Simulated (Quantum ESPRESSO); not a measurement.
Crystal: CSO.

```
S O C
1.0
     2.60072   -3.62786    0.00000
     2.60072    3.62786    0.00000
    -0.93099    0.00000    4.14162
S O C
1 1 1
Direct
  0.31168 0.31168 0.99850
  0.78374 0.78374 0.43643
  0.58039 0.58039 0.24835
```

The cell comes from a database or a generator and needn't be the stable form of this composition.

Base run:

| Item | Value |
| --- | --- |
| Program | Quantum ESPRESSO 7.5 |
| Functional | PBEsol |
| Potentials or basis | GBRV 1.5 PBEsol |
| Cutoff | 612 eV |
| Density cutoff | 4898 eV |
| k mesh | 7 × 7 × 7 |
| Occupations | fermi-dirac, width 0.05 eV |
| Spin | no spin polarisation |

Its results: band gap on the k mesh 4.91 eV, indirect (least direct gap 4.98 eV); pressure -0.5 GPa; largest force 0.669 eV/Å.

**Question.** The run is repeated on the same cell with these changes: functional from PBEsol to LDA; potentials or basis from GBRV 1.5 PBEsol to GBRV 1.5 LDA. What comes out?

**Answer.** Band gap on the k mesh 4.79 eV, indirect (least direct gap 4.86 eV); pressure -2.1 GPa; largest force 1.149 eV/Å.

Caveats: forces of over 1 eV/Å show positions far from the minimum, so gaps and moduli don't describe the material at rest (some runs).

Wall time of the runs with 3 atoms in the input: LDA band structure, 67 s; PBEsol band structure, 75 s. They ran on 2 MPI ranks of AMD EPYC 7R43 (Zen 3). The times give a sense of scale, and aren't a controlled comparison. The hosts were shared, so the times are rough.
